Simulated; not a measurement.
Wanted: the native input for a run.

| Item | Value |
| --- | --- |
| Task | single point |
| Functional | HSE06 |
| Potentials or basis | all-electron PAW datasets made for the crystal |
| Cutoff | 310 eV (chosen from the basis error) |
| k mesh | 6 × 6 × 6 |
| Occupations | fermi-dirac, width 0.05 eV |
| Spin | no spin polarisation |

YN:

```
Y N
1.0
     0.00000    2.64799    2.64799
     2.64799    0.00000    2.64799
     2.64799    2.64799    0.00000
Y N
1 1
Direct
  0.00000 0.00000 0.00000
  0.25000 0.25000 0.25000
```

The cell comes from a database or a generator and needn't be the stable form of this composition.

The input as run:

input.yaml

```yaml
crystal:
  lattice:
    - [0.0, 2.647993, 2.647993]
    - [2.647993, 0.0, 2.647993]
    - [2.647993, 2.647993, 0.0]
  atoms:
    - { symbol: "Y", position: [0.0, 0.0, 0.0] }
    - { symbol: "N", position: [0.25, 0.25, 0.25] }
kpoints:
  mp_grid: { grid: [6, 6, 6] }
scf:
  occupations: { method: fermi_dirac, width: 0.05 }
hamiltonian:
  xc: hse06
  pseudopotentials: { kind: all_electron, datasets: crystal }
output:
  forces: true
  stress: true
```

Potentials or basis: all-electron PAW datasets made for the crystal.

The run is started by

```bash
$ dft run input.yaml --threads 1 --pin off --max-ram 3072MiB --backend cpu --events-out ev --progress --plain --runs-dir out
```

It gave:

| Quantity | Value |
| --- | --- |
| Pressure | -2.8 GPa |
| Band gap on the k mesh | 3.02 eV, indirect (least direct gap 3.27 eV) |

It took 3.6 min on 1 thread of Arm Neoverse V1, with other jobs on the host, peak memory 0.8 GiB.
